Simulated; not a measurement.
GaAs:

```
As Ga
1.0
     3.99359    0.00000    0.00000
    -1.99680    3.45855    0.00000
     0.00000    0.00000    6.58611
As Ga
2 2
Direct
  0.66667 0.33333 0.87402
  0.33333 0.66667 0.37402
  0.66667 0.33333 0.49998
  0.33333 0.66667 0.99998
```

Measurements of this composition are mostly on another form, of space group No. 216.

Base run:

```yaml
Program: an electronic-structure code
Functional: r2SCAN
Potentials_or_basis: built-in PAW
Cutoff: "500 eV (not typed: the program's choice for these potentials)"
k_mesh: 8 × 8 × 4
Occupations: fermi-dirac, width 0.05 eV
Spin: no spin polarisation
```

Its results: band gap on the k mesh 0.97 eV, direct; pressure 0.0 GPa.

Question: The run is repeated on the same cell with these changes: functional from r2SCAN to LDA; cutoff from 500 eV (not typed: the program's choice for these potentials) to 420 eV (not typed: the program's choice for these potentials). What comes out?

Answer: Band gap on the k mesh 0.24 eV, direct; pressure -2.4 GPa.

r2SCAN gives the wider gap, since meta-GGAs in the generalised Kohn-Sham scheme recover part of the derivative discontinuity.

Caveats: the PAW data sets come from PBE, with cores solved anew for the run's functional, which leaves a small shift of forces and pressure.

Wall-clock times with 4 atoms in the input: LDA band structure, 16 s; r2SCAN band structure, 40 s. They ran on 2 threads of Intel Xeon at 2.5 GHz (Skylake/Cascade Lake). Each time covers all that its run computed. The hosts were shared, so the times are rough. The program was a development build.
